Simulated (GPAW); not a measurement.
# LuSb: equation of state with PBE

The system is LuSb.

```
Lu Sb
1.0
     0.00000    3.03933    3.03933
     3.03933    0.00000    3.03933
     3.03933    3.03933    0.00000
Lu Sb
1 1
Cartesian
  0.0000 0.0000 0.0000
  3.0393 3.0393 3.0393
```

The cell is a database's computed one.

```json
{"Program": "GPAW 26.7.0", "Task": "equation of state", "Functional": "PBE", "Potentials or basis": "GPAW PAW data sets (gpaw-data 1.2.1)", "Cutoff": "800 eV", "Basis": "pw", "k mesh": "8 × 8 × 8", "Occupations": "fermi-dirac, width 0.05 eV", "Spin": "no spin polarisation", "Maxiter": "150", "Eos scales": "[0.94, 0.96, 0.98, 1.0, 1.02, 1.04, 1.06]"}
```

The equilibrium volume is 28.28 Å³/atom and the bulk modulus is 62 GPa. The pressure derivative of the bulk modulus is 4.0.

Energy against volume, from the lowest point:
| volume (Å³/atom) | energy (meV/atom) |
| --- | --- |
| 26.391 | 27.19 |
| 26.953 | 12.81 |
| 27.514 | 3.91 |
| 28.076 | 0.00 |
| 28.637 | 0.56 |
| 29.199 | 5.22 |
| 29.760 | 13.57 |

It took 6.3 min on 1 thread of Arm Neoverse V2 (shared host), peak memory 0.5 GiB.

Caveat: one-centre terms of the f shell are cut off. Spin-orbit coupling is left out, which matters for the levels of Lu, Sb.
